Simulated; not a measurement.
**Ti: the effect of target pressure**

The system is Ti.

```xyz
2
Lattice="2.9500 0.0000 0.0000 -1.4750 2.5548 0.0000 0.0000 0.0000 4.6800" Properties=species:S:1:pos:R:3 pbc="T T T"
Ti    1.4750    0.8516    3.5100
Ti    0.0000    1.7032    1.1700
```

Alike in all runs:

| Item | Value |
| --- | --- |
| Program | unnamed code |
| Task | relaxation of cell and atoms |
| Functional | PBEsol |
| Potentials or basis | built-in PAW |
| Cutoff | 420 eV (not typed: the program's choice for these potentials) |
| k mesh | 10 × 10 × 6 |
| Occupations | fermi-dirac, width 0.05 eV |
| Spin | no spin polarisation |

Each run relaxes the cell or the atoms first.

```tsv
target pressure	relaxed volume (Å³/atom)
0 GPa	16.73
2 GPa	16.45
5 GPa	16.08
10 GPa	?
20 GPa	14.62
30 GPa	13.90
```

Question: What does the run with target pressure 10 GPa give?

Answer: Relaxed volume 15.53 Å³/atom.

Worked out: In Murnaghan's law V^(-B') rises as a straight line in P. The other rows fit best with B' = 3.2, V0 = 16.73 Å³/atom and B0 = 119 GPa, which gives 15.53 Å³/atom at 10 GPa, against the run's 15.53.

Caveats: the plane-wave basis is chosen anew once the cell has moved, so the energies of steps on either side of that aren't comparable; the PAW data sets come from PBE, with cores solved anew for the run's functional, which leaves a small shift of forces and pressure; the volume moved by over 15 % (some runs).

Time and hardware: 6 timed runs behind this (PBEsol cell relaxation; inputs of 2 atoms) needed 5 to 6.5 s of wall time each (median 5.8 s), on 2 threads of Arm Neoverse V2. Launch command: `dft run input.yaml --threads 2 --pin off --max-ram 5632MiB --backend cpu --events-out ev --progress --plain --runs-dir out`. The hosts were shared, and the program was a development build.
